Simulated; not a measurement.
# TiGe2 (Fddd): reference runs

Aim: a first look at TiGe2 with PBE, on the cell as given and on a disturbed one.

Everything below comes from runs of the program. Logs are shortened: lines on timing, memory, paths and dates and some standing lists are left out, and cuts for length are marked.

## 1. The structure

It takes space group Fddd (No. 70, orthorhombic). Conventional cell: a = 5.030 Å, b = 8.594 Å, c = 8.864 Å, α = 90.00°, β = 90.00°, γ = 90.00°. Around Ge (site symmetry 2) lie 5 Ti at 2.60 to 2.95 Å and 5 Ge at 2.60 to 2.96 Å. Ti (site symmetry 222) has 10 Ge at 2.60 to 2.95 Å as nearest neighbours.

## 2. Single point, PBE

The input, input.yaml:

```yaml
crystal:
  lattice:
    - [0.0, 4.297, 4.432]
    - [2.515, 0.0, 4.432]
    - [2.515, 4.297, 0.0]
  atoms:
    - { symbol: Ge, position: [0.917, 0.917, 0.583] }
    - { symbol: Ge, position: [0.583, 0.583, 0.917] }
    - { symbol: Ge, position: [0.333, 0.333, 0.667] }
    - { symbol: Ge, position: [0.667, 0.667, 0.333] }
    - { symbol: Ti, position: [0.25, 0.25, 0.25] }
    - { symbol: Ti, position: [0.0, 0.0, 0.0] }
hamiltonian:
  xc: pbe
  pseudopotentials: { kind: paw }
kpoints:
  mp_grid: { grid: [7, 7, 7] }
scf:
  occupations: { method: fermi_dirac, width: 0.05 }
output:
  forces: true
  stress: true
  eigenvalues: true
```

Potentials or basis: built-in PAW.

On the command line:

```
$ dft run input.yaml --threads 2 --pin off --max-ram 5120MiB --backend cpu --events-out ev --progress --plain --runs-dir out
```

The log of the run:

```text
Warning: RAYON_NUM_THREADS=2 ignored (pool sized by the plan → 2); use --threads N
Engine: dft, aarch64-unknown-linux-gnu
Pseudopotentials: kind: paw
Pseudopotential: Ge, paw, valence charge 14, recommended cutoff 420 eV (normal), Ge.paw
Pseudopotential: Ti, paw, valence charge 12, recommended cutoff 420 eV (normal), Ti.paw
Functional definition: PBE
  parameter kappa = 0.804
  parameter beta = 0.06672455060314922
  exchange = pbe_x(kappa = kappa, mu = beta*pi^2/3)
  correlation = pbe_c(beta = beta)
Crystal: 6 atoms, lattice volume = 95.793 Å³
Basis set: ecut = 420 eV, 1905 PW (Γ), exchange–correlation on 90×72×72 points (8 copies of the dense FFT grid, shifted against one another)
Bands: 48, of which v1, the nominal top of the filled ones, is band 40 counted from 1 (39 counted from 0)
Symmetry: 8 space group operations
Space group: Fddd (ITA 70), of the structure as read, at distance tolerance 4.6e-5 Å
k-points: 64 of 343
Non-local potential: Ge, projectors of the file, l = 0: 2, l = 1: 2, l = 2: 3, l = 3: 1
Non-local potential: Ti, projectors of the file, l = 0: 3, l = 1: 2, l = 2: 3, l = 3: 1
PAW form: soft (Blöchl's): semilocal exchange-correlation on the pseudo side does not see the compensation charge
PAW one-centre angular grid: Ge, 590 points (default); XC on 64 Gauss nodes
PAW one-centre angular grid: Ti, 590 points (default); XC on 64 Gauss nodes
Initial density: superposition of atomic densities (neutral atoms: chi_scale 0, normalization atom), corrected by the library's trained network
Initial wavefunctions: pseudopotential atomic-orbital guess
Functional: x = pbe(κ = 0.804, μ = 0.2195149727645171), c = pbe(β = 0.06672455060314922)
SCF iter   1: F=—  HF=-22181.689041 eV  |F-HF|=—  |Δ(HF+E_count)|=         —  Δρ=4.22e-3  dr2=2.38e-2  ethr=1.77e-3  ⟨swp⟩=5.9  Hψ=12239  notcnv=0  defer=10
preconditioner: auto → Kerker (q_TF=auto, 2.648 Å⁻¹)  [metal: Δε(μ)=0.009 eV  Ē_g=18.870 eV  σ=0.050 eV  W_gap=0.05  n_scr=34 (ndim 8)  ℏωp=30.4 eV  f_vac=0.000  D(μ)=2.76/eV (n_scr^D=16)]
SCF iter   2: F=—  HF=-22181.687374 eV  |F-HF|=—  |Δ(HF+E_count)|=   1.67e-3  Δρ=2.07e-3  dr2=5.66e-3  ethr=2.98e-5  ⟨swp⟩=2.0  Hψ=3927  notcnv=0  defer=81
SCF iter   3: F=—  HF=-22181.687128 eV  |F-HF|=—  |Δ(HF+E_count)|=   2.46e-4  Δρ=4.53e-4  dr2=2.84e-4  ethr=7.08e-6  ⟨swp⟩=2.0  Hψ=3385  notcnv=0  defer=81
SCF iter   4: F=—  HF=-22181.687100 eV  |F-HF|=—  |Δ(HF+E_count)|=   2.75e-5  Δρ=1.49e-4  dr2=2.11e-5  ethr=3.54e-7  ⟨swp⟩=2.0  Hψ=5032  notcnv=0  defer=81
SCF iter   5: F=—  HF=-22181.687074 eV  |F-HF|=—  |Δ(HF+E_count)|=   2.66e-5  Δρ=5.98e-5  dr2=3.46e-6  ethr=2.64e-8  ⟨swp⟩=2.0  Hψ=5008  notcnv=0  defer=81
SCF iter   6: F=—  HF=-22181.687073 eV  |F-HF|=—  |Δ(HF+E_count)|=   4.60e-7  Δρ=1.42e-5  dr2=2.04e-7  ethr=4.32e-9  ⟨swp⟩=2.0  Hψ=3746  notcnv=0  defer=81
SCF iter   7: F=-22181.687073 eV  HF=-22181.687073 eV  |F-HF|=1.16e-9  |Δ(HF+E_count)|=   1.60e-8  Δρ=2.95e-6  dr2=7.79e-9  ethr=1.25e-10  ⟨swp⟩=7.9  Hψ=11026  notcnv=0
SCF 1 converged in 7 iterations: F = -22181.687073 eV  dr2 = 7.79e-9
SCF converged after 7 iterations
Free energy (F): -22181.687073 eV
Harris-Foulkes:  -22181.687073 eV  (|F-HF|=1.16e-9)
Internal energy: -22181.664555 eV  (E = F + TS)
E sigma→0 (E₀):  -22181.675814 eV
Entropy (-TS):   -0.022518 eV (-3.753 meV/atom)
Fermi energy:    13.822974 eV
--- Per-component energies (eV) ---
  E_band       = -598.482936
  E_kinetic    = 997.424544
  E_local      = -9614.219656  (includes V_loc(G=0)·N_el)
  E_nonlocal   = 1688.933373
  E_hartree    = 4214.209051
  E_xc         = -502.467263
  E_vxc        = -509.538113  (∫ρ·V_xc dr)
  E_paw        = -10172.797462  (= ΣΔE_a)
  E_vpaw       = -1589.501113  (= ΣTr[D̂ρ^β])
  E_aug_tail   = 0.001367  (compensation charges beyond the density's cutoff)
  E_ewald      = -8792.748508
  E_smearing   = -0.022518  (= −TS)
  E_closure    = -0.000000  (closes the sum)
  Σ components = -22181.687073   (vs F -22181.687073, Δ=0.00e0)
--- Forces (eV/Å), atoms counted from 1 ---
  atom   1  Ge     0.00000000     0.00000000     0.13656731
  atom   2  Ge     0.00000000     0.00000000    -0.13656731
  atom   3  Ge     0.00000000     0.00000000    -0.13656731
  atom   4  Ge     0.00000000     0.00000000     0.13656731
  atom   5  Ti     0.00000000     0.00000000     0.00000000
  atom   6  Ti     0.00000000     0.00000000     0.00000000
  max |Σ_I F_I| component: 0.00e0 eV/Å
--- Stress (GPa, compression-positive) ---
        3.720473       0.000000       0.000000
        0.000000       8.052425       0.000000
        0.000000       0.000000      -3.299579
  P = ⅓ Tr σ = 2.8244 GPa (28.244 kbar)
--- Band table (eV; the first three rows and the last of 64) ---
  k-point 0: bands = ["-42.8864", "-42.8705", "-19.2590", "-19.1904", "-19.1811", "-19.1761", "-19.1650", "-19.1171", "-10.6677", "-10.6481", "-10.5996", "-10.5902", "-10.5693", "-10.5599", "-10.5488", "-10.5454", "-10.5426", "-10.5241", "-10.5138", "-10.4971", "-10.4956", "-10.4925", "-10.4835", "-10.4776", "-10.4679", "-10.4530", "-10.4470", "-10.4073", "1.0067", "6.4313", "6.5756", "8.7980", "8.8749", "9.4187", "10.2779", "11.5411", "11.6794", "12.0256", "12.0312", "12.2211", "12.8775", "15.4808", "16.0781", "16.2522", "16.4451", "16.8753", "16.9675", "16.9989"]
  k-point 1: bands = ["-42.8858", "-42.8710", "-19.2572", "-19.1985", "-19.1817", "-19.1702", "-19.1641", "-19.1190", "-10.6688", "-10.6522", "-10.5995", "-10.5822", "-10.5781", "-10.5650", "-10.5506", "-10.5449", "-10.5358", "-10.5237", "-10.5147", "-10.4959", "-10.4934", "-10.4888", "-10.4865", "-10.4775", "-10.4649", "-10.4500", "-10.4464", "-10.4106", "1.2000", "5.9905", "6.5078", "7.8388", "9.3718", "9.9393", "10.3366", "11.2428", "11.6912", "11.8456", "12.3664", "12.7823", "12.9577", "15.3122", "16.0524", "16.1351", "16.4161", "16.4778", "16.6592", "16.9232"]
  k-point 2: bands = ["-42.8842", "-42.8725", "-19.2528", "-19.2096", "-19.1845", "-19.1662", "-19.1589", "-19.1231", "-10.6684", "-10.6556", "-10.6159", "-10.5875", "-10.5751", "-10.5705", "-10.5446", "-10.5409", "-10.5357", "-10.5195", "-10.5059", "-10.4947", "-10.4933", "-10.4879", "-10.4835", "-10.4752", "-10.4618", "-10.4540", "-10.4380", "-10.4187", "1.7567", "5.2969", "5.7429", "7.4812", "9.2010", "9.7563", "10.7645", "11.2732", "11.9821", "12.6071", "12.8092", "12.9399", "13.7508", "14.8754", "15.8542", "15.9537", "16.0715", "16.1418", "16.7530", "17.0598"]
  k-point 63: bands = ["-42.8788", "-42.8780", "-19.2275", "-19.2212", "-19.1905", "-19.1858", "-19.1349", "-19.1332", "-10.6639", "-10.6590", "-10.5981", "-10.5944", "-10.5836", "-10.5710", "-10.5543", "-10.5493", "-10.5375", "-10.5375", "-10.4981", "-10.4980", "-10.4907", "-10.4889", "-10.4719", "-10.4708", "-10.4588", "-10.4565", "-10.4248", "-10.4248", "2.8534", "2.8938", "6.6567", "7.5536", "9.2305", "10.4062", "10.9558", "11.6247", "11.9510", "12.2671", "12.6050", "12.7918", "14.8037", "14.8665", "16.0921", "16.1090", "16.2270", "16.4596", "16.6866", "16.8551"]
```

Wall time 9.9 s (2 threads of Arm Neoverse V1, shared host); peak memory 0.53 GiB.

What came out:

```yaml
Free_energy: -22181.6871 eV
Pressure: 2.8 GPa
Largest_force: 0.137 eV/Å
Band_gap_on_the_k_mesh: none (metal or under the smearing width)
```

Forces on the atoms (eV/Å):
```
Ge   0.000  0.000  0.137
Ge   0.000  0.000 -0.137
Ge   0.000  0.000 -0.137
Ge   0.000  0.000  0.137
Ti   0.000  0.000  0.000
Ti   0.000  0.000  0.000
```

## 3. Single point, PBE (atoms moved at random, drawn with an rms of 0.05 Å)

The input, input.yaml:

```yaml
crystal:
  lattice:
    - [0.0, 4.297, 4.432]
    - [2.515, 0.0, 4.432]
    - [2.515, 4.297, 0.0]
  atoms:
    - { symbol: Ge, position: [0.925662, 0.907967, 0.582673] }
    - { symbol: Ge, position: [0.596741, 0.578075, 0.898093] }
    - { symbol: Ge, position: [0.326792, 0.345509, 0.665491] }
    - { symbol: Ge, position: [0.665316, 0.668945, 0.337923] }
    - { symbol: Ti, position: [0.257533, 0.245428, 0.238457] }
    - { symbol: Ti, position: [0.002396, 0.012421, -0.008173] }
hamiltonian:
  xc: pbe
  pseudopotentials: { kind: paw }
kpoints:
  mp_grid: { grid: [7, 7, 7] }
scf:
  occupations: { method: fermi_dirac, width: 0.05 }
output:
  forces: true
  stress: true
  eigenvalues: true
```

Potentials or basis: built-in PAW.

On the command line:

```
$ dft run input.yaml --threads 2 --pin off --max-ram 5120MiB --backend cpu --events-out ev --progress --plain --runs-dir out
```

Run time: 41 s. Hardware: 2 threads of Arm Neoverse V1, shared host; peak memory 0.78 GiB.

It converged, with:

```yaml
Free_energy: -22181.6163 eV
Pressure: 3.1 GPa
Largest_force: 0.770 eV/Å
Band_gap_on_the_k_mesh: none (metal or under the smearing width)
```

Forces in eV/Å, atoms in the order of the input:
```
Ge   0.037 -0.703  0.312
Ge   0.452  0.113 -0.214
Ge  -0.389  0.344 -0.128
Ge  -0.191 -0.354  0.283
Ti   0.161  0.137 -0.020
Ti  -0.069  0.464 -0.233
```

Stress tensor (GPa, compression positive):
```
 3.50 -0.47  0.30
-0.47  8.92 -0.99
 0.30 -0.99 -3.06
```

Levels at points of the mesh, in eV from the Fermi level:
```tsv
k point	band 38	band 39	band 40	band 41	band 42	band 43
(0.00, 0.00, 0.00)	-1.82	-1.73	-1.50	-0.95	1.68	2.24
```
